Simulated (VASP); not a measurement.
# Phonons at the zone centre: plain input against converged settings

Plain means here: program defaults, k mesh 4x4x4. The error is the difference from a run with the tightest settings of the same material.

| Material | Functional | Tolerance | Optical modes: error (cm⁻¹) | Worst error over its tolerance |
|---|---|---|---|---|
| PbTe (Fm-3m) | PBEsol | optical modes within 2 cm⁻¹ | 76.9 | 38 |
| GaAs (F-43m) | PBEsol | optical modes within 2 cm⁻¹ | 2.3 | 1.1 |
| Li₂S (Fm-3m) | PBE | optical modes within 2 cm⁻¹ | 5.2 | 2.6 |
| Ni₃Si (Pm-3m) | LDA | optical modes within 5 cm⁻¹ | 2.8 | 0.56 |
| SrCl₂ (Fm-3m) | PBEsol | optical modes within 2 cm⁻¹ | 0.7 | 0.33 |
| CoPd₃ (Pm-3m) | r2SCAN | optical modes within 5 cm⁻¹ | 41.5 | 8.3 |
| TlBr (Pm-3m) | PBEsol | optical modes within 2 cm⁻¹ | 5.9 | 3 |
| CoSn (P6/mmm) | PBEsol | optical modes within 5 cm⁻¹ | 18.4 | 3.7 |

6 of the 8 plain inputs miss the tolerance; the largest miss is PbTe (Fm-3m), at 38 times it.

## A tuned input: PbTe (Fm-3m), phonons at the zone centre

PBEsol, zone-centre phonons; PAW potentials Pb_d, Te (PBE set).

INCAR:
```
  ADDGRID = False
  ALGO = Normal
  EDIFF = 1E-6
  ENCUT = 240
  GGA = PS
  IBRION = 6
  ISIF = 2
  ISMEAR = 0
  KPAR = 2
  LASPH = True
  LCHARG = False
  LREAL = False
  LWAVE = False
  NELM = 120
  NFREE = 2
  NSW = 1
  POTIM = 0.015
  PREC = Accurate
  SIGMA = 0.02
```

KPOINTS:
```
Automatic mesh
0
Gamma
  7 7 7
  0 0 0
```

POSCAR:
```
TePb
1.0
    0.0000000000      3.2219316428      3.2219316428
    3.2219316428      0.0000000000      3.2219316428
    3.2219316428      3.2219316428      0.0000000000
Pb Te
1 1
Direct
    0.0000000000      0.0000000000      0.0000000000
    0.5000000000      0.5000000000      0.5000000000
```

Commands:
```
cat potpaw_PBE.64/Pb_d/POTCAR potpaw_PBE.64/Te/POTCAR > POTCAR
mpirun -np 2 vasp_std > vasp.out
```

Wall times: PBE relaxation (3 atoms), 7.6 min on 4 MPI ranks; PBEsol relaxation (5 runs, 2 to 6 atoms), 4.4 min to 1.8 h each on 2 to 4 MPI ranks; LDA relaxation (4 atoms), 46 min on 4 MPI ranks; r2SCAN relaxation (4 atoms), 1.9 h on 4 MPI ranks. They ran on various AMD EPYC and Intel Xeon processors. The times give a sense of scale, and aren't a controlled comparison. The hosts were shared, so the times are rough.
